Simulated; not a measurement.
# KHgF$_{3}$ (Cmmm), a vibration from a frozen displacement

These are results of an electronic-structure code, DFT LDA, scalar-relativistic, plane waves, PAW, not measurements. Cutoff 420 eV, Γ-centred 8×8×8 k-points, Gaussian smearing of 0.03 eV. Spin–orbit coupling is left out, which matters for the heavy elements here. No spin polarisation. Energies are free energies at this smearing, counted from the undisturbed cell; pressure is positive in compression.

The undisturbed cell (as given, not relaxed at this level; it stands at -3.7 GPa, and it needn't be the usual structure):

```xyz
5
Lattice="3.2020 -3.2081 0.0000 3.2020 3.2081 0.0000 0.0000 0.0000 4.5244" Properties=species:S:1:pos:R:3 pbc="T T T"
K     0.0000    0.0000    2.2622
Hg    3.2020    0.0000    0.0000
F     1.6010    1.6040    0.0000
F     1.6010   -1.6040    0.0000
F     3.2020    0.0000    2.2622
```

Every Hg atom is moved by x along the Cartesian unit vector (0.000, 0.000, -1.000); the cell and all other atoms stay fixed. The cell's volume is 92.95 Å³; the moved atoms weigh 200.592 u together and the others 96.094 u.

| x (Å) | ΔE (meV/cell) | total force on the moved atoms along the move (eV/Å) | pressure (GPa) |
| --- | --- | --- | --- |
| -0.1000 | 38.57 | 0.7925 | -3.3950 |
| -0.0500 | 9.45 | 0.3805 | -3.6138 |
| 0.0000 | 0.00 | 0.0000 | -3.6859 |
| 0.0750 | 21.44 | -0.5806 | -3.5231 |

**Question.** What frequency belongs to this motion?

**Answer.** The force constant is k = −dF/dx = 7.663 eV/Å², from the parabola through x = -0.0500, 0 and 0.0750. In every cell the moved atoms swing against the rest, so the mass is μ = m₁m₂/(m₁ + m₂) = 64.970 u, and ν̃ = 521.5 cm⁻¹ × √(|k|/μ) = 179 cm⁻¹, at this cell's pressure of -3.7 GPa. The pattern needn't be a normal mode: ν̃² is then a weighted mean of the squared nonzero frequencies at the zone centre of this cell, taken without macroscopic field, so it lies between the lowest and the highest of them.

**Question.** How far does the harmonic law reach?

**Answer.** At x = -0.100 Å, kx²/2 = 38.31 meV against the computed 38.57 meV (+0.7 %): the well is still close to harmonic there.

Many cubic perovskites lower their energy by tilts or polar distortions; a scan of this one displacement doesn't rule them out.

Cost: 4 of the runs behind this (LDA single point; inputs of 5 atoms) needed 14 to 26 s of wall time each, on one thread (processor not recorded). The program was a development build.
